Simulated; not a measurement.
Input and command of a plane-wave DFT calculation:

```yaml
crystal:
  lattice:
    - [2.8015820271, 0.0, 0.0]
    - [0.0, 2.8015820271, 0.0]
    - [0.0, 0.0, 2.8015820271]
  atoms:
    - { symbol: Ti, position: [0.5, 0.5, 0.5] }
    - { symbol: Ni, position: [0.0, 0.0, 0.0] }
basis:
  ecutwfc: 500
kpoints:
  mp_grid: { grid: [16, 16, 16] }
hamiltonian:
  xc: r2scan
scf:
  occupations: { method: gaussian, width: 0.1 }
output:
  forces: true
  stress: true
  eigenvalues: true
relax:
  adjacent_minimum: "off"
  f_tol: 0.008
  max_steps: 50
  cell: { stress_tol: 0.08, p_target: 50.0 }
```

```bash
dft run input.yaml --threads 1 --pin off --max-ram 2560MiB --backend cpu --events-out ev --progress --plain --runs-dir out
```

Processor: Arm Neoverse V2, 1 thread, on a host shared with other jobs.

Q: How long does it run, and how much memory does it take?

A: About 27 s on 1 thread of Arm Neoverse V2 (shared host), peak memory 0.45 GiB. It solves 19 bands at 165 k points (the mesh reduced by symmetry) with about 587 plane waves (on the last cell), in 16 SCF iterations over 3 ionic steps.
